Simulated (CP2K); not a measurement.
## Ga2AsP under changes of volume

One of the cells (21.461 Å³/atom); the others are scaled copies at fixed shape and fractional positions:

```
As Ga P
1.0
     6.80663    0.00000    0.00000
     5.67195    3.76286    0.00000
     5.67195    1.71035    3.35169
As Ga P
1 2 1
Direct
  0.87507 0.87507 0.87507
  0.49751 0.49751 0.49751
  0.00244 0.00244 0.00244
  0.37498 0.37498 0.37498
```

The cell comes from a database or a generator and needn't be the stable form of this composition.

- Program: CP2K 2026.2
- Functional: PBEsol
- Potentials or basis: POTENTIAL_UZH As GTH-PBE-q5, Ga GTH-PBE-q13, P GTH-PBE-q5; TZVP-MOLOPT-PBE-GTH basis
- Density cutoff: 6123 eV
- k mesh: 8 × 8 × 8
- Occupations: fermi-dirac, width 0.05 eV
- Spin: no spin polarisation

| volume (Å³/atom) | energy over the lowest point (meV/atom) | pressure (GPa) | gap on the mesh (eV) | largest force (eV/Å) |
| --- | --- | --- | --- | --- |
| 20.174 | 32.63 | 6.8 | 1.16 | 0.083 |
| 20.603 | 17.27 | 4.7 | 1.10 | 0.065 |
| 21.032 | 7.07 | 2.9 | 0.99 | 0.048 |
| 21.461 | 1.47 | 1.3 | 0.86 | 0.048 |
| 21.890 | 0.00 | -0.2 | 0.72 | 0.051 |
| 22.320 | 2.20 | -1.5 | 0.58 | 0.060 |
| 22.749 | ? | ? | ? | ? |

Question: What does the run at 22.749 Å³/atom give?

Answer: Energy over the lowest point 7.68 meV/atom; pressure -2.6 GPa; gap on the mesh 0.44 eV; largest force 0.074 eV/Å.

Worked out: A Birch-Murnaghan fit of order 3 (a polynomial in V^(-2/3)) to the other rows has its minimum at 21.84 Å³/atom with B0 = V·E''(V) = 71 GPa and B' = 4.7 at fixed shape and positions, which overstates the stiffness. It gives 7.69 meV/atom at 22.749 Å³/atom, against the run's 7.68, and -dE/dV = -2.6 GPa, against -2.6. A parabola through the other rows of the gap, of slope -9.47 eV per unit of ln V there, extrapolates to 0.40 eV, against the run's 0.44.

Energies are extrapolated to zero smearing.

Caveats: the potentials were made for another functional, which shifts forces and pressure; the basis of atomic orbitals isn't converged, which shifts pressures, moduli and gaps.

A mesh can miss the band edges. Spin-orbit coupling on As, Ga is left out.

Run times: 7 timed runs behind this (PBEsol single point; inputs of 4 atoms) took 44 to 60 s of wall time each (median 48 s), on 3 MPI ranks of Arm Neoverse V2. Launch command: `OMP_NUM_THREADS=1 mpirun -n 3 cp2k.psmp -i ga2asp_eos.inp -o ga2asp_eos.out`. The hosts were shared, so the times are rough.
